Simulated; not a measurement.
Band structure of TiRu

```
CELL_PARAMETERS angstrom
3.06700 0.00000 0.00000
0.00000 3.06700 0.00000
0.00000 0.00000 3.06700
ATOMIC_POSITIONS crystal
Ti 0.50000 0.50000 0.50000
Ru 0.00000 0.00000 0.00000
```

Atom numbers follow the list: Ti1, Ru2.

The geometry is COD entry 1527977, unchecked; take it as a test cell.

Theory: DFT, PBEsol, all-electron LAPW, scalar-relativistic.

Numerical set-up: a Γ-centred 12×12×12 k mesh, Fermi–Dirac smearing of 0.05 eV, basis error target 0.5 meV/atom, no spin polarisation.

Points in fractions of the reciprocal vectors of this cell: Γ (0, 0, 0), X (0, 0.5, 0), M (0.5, 0.5, 0), R (0.5, 0.5, 0.5). The path joins them by straight lines in the order Γ–X–M–Γ–R–X–R–M; legs that retrace an earlier one aren't tabulated. Energies are in eV from the Fermi level.

Question: Metal or insulator at this level of theory?

Answer: No gap opens: metallic or semimetallic.

Question: Tabulate bands 19 to 25, counted from the lowest band of the run, along the path.

Answer: 
```
k (1/Å)  point  band 19  band 20  band 21  band 22  band 23  band 24  band 25
   0.00      Γ    -4.98    -1.50    -1.50    -1.50     1.50     1.50     3.25
   0.15           -4.90    -1.52    -1.52    -1.47     1.40     1.54     3.05
   0.29           -4.68    -1.57    -1.57    -1.37     1.12     1.63     2.58
   0.44           -4.34    -1.63    -1.63    -1.21     0.70     1.77     2.01
   0.59           -3.94    -1.68    -1.68    -1.01     0.19     1.46     1.46
   0.73           -3.57    -1.72    -1.72    -0.79    -0.34     1.02     1.02
   0.88           -3.29    -1.75    -1.75    -0.77    -0.62     0.74     0.74
   1.02      X    -3.19    -1.75    -1.75    -0.95    -0.55     0.64     0.64
   1.17           -3.31    -1.85    -1.80    -0.89    -0.64     0.64     1.00
   1.32           -3.21    -2.08    -1.64    -1.47    -0.07     0.65     1.64
   1.46           -2.73    -2.38    -2.02    -1.19     0.54     0.68     2.24
   1.61           -2.67    -2.47    -1.99    -0.55     0.73     1.08     2.31
   1.76           -2.90    -2.82    -1.09     0.19     0.79     1.50     2.17
   1.90           -3.05    -3.03    -0.14     0.84     0.90     1.74     1.77
   2.05      M    -3.10    -3.10     0.46     0.92     1.26     1.26     1.86
   2.26           -3.03    -2.92    -0.45     0.30     1.19     1.66     1.71
   2.46           -2.83    -2.43    -1.68    -0.88     0.89     1.42     1.72
   2.67           -2.80    -2.53    -1.80    -1.71     0.73     1.19     1.65
   2.88           -3.72    -2.18    -1.92    -1.10     1.01     1.17     1.34
   3.08           -4.41    -1.84    -1.69    -1.11     1.16     1.53     1.84
   3.29           -4.84    -1.60    -1.54    -1.38     1.38     1.51     2.77
   3.50      Γ    -4.98    -1.50    -1.50    -1.50     1.50     1.50     3.25
   3.75           -4.79    -1.62    -1.62    -1.30     1.42     1.42     2.39
   4.00           -4.26    -1.97    -1.97    -1.13     1.23     1.35     1.35
   4.26           -3.51    -2.47    -2.47    -2.08     1.44     1.44     1.91
   4.51           -3.03    -2.84    -2.63    -2.63     1.42     1.42     2.12
   4.76           -3.30    -2.17    -2.04    -2.04     1.08     1.08     2.47
   5.02           -3.44    -1.62    -1.62    -1.58     0.71     0.71     2.79
   5.27      R    -3.47    -1.46    -1.46    -1.46     0.55     0.55     2.90
   5.48           -3.44    -1.68    -1.64    -1.31     0.60     0.70     2.79
   5.69           -3.36    -2.15    -2.09    -1.04     0.74     0.96     2.45
   5.89           -3.25    -2.61    -2.53    -0.91     0.93     1.08     1.90
   6.10           -3.01    -2.99    -2.43    -1.01     1.03     1.13     1.18
   6.31           -3.24    -2.64    -1.88    -1.28     0.36     0.86     1.26
   6.51           -3.38    -2.14    -1.58    -1.12    -0.45     0.70     1.11
   6.72      X    -3.19    -1.75    -1.75    -0.95    -0.55     0.64     0.64
   8.17      R    -3.47    -1.46    -1.46    -1.46     0.55     0.55     2.90
   8.31           -3.46    -1.74    -1.37    -1.37     0.54     0.65     2.83
   8.46           -3.41    -2.39    -1.12    -1.12     0.53     0.82     2.65
   8.61           -3.35    -3.13    -0.72    -0.72     0.52     0.92     2.42
   8.75           -3.27    -3.27    -0.20    -0.20     0.50     0.95     2.19
   8.90           -3.18    -3.18     0.39     0.39     0.48     0.94     2.01
   9.05           -3.12    -3.12     0.47     0.92     0.97     0.97     1.90
   9.19      M    -3.10    -3.10     0.46     0.92     1.26     1.26     1.86
```

Cost: the run behind this (2 atoms in its input) took 32 s of wall time on one thread of Arm Neoverse V2, with a peak memory of 0.46 GiB. Launch command: `dft run input.yaml --threads 1 --pin off --max-ram 3072MiB --backend cpu --events-out ev --progress --plain --runs-dir out`. The host was shared, so the time is rough. The program was a development build.
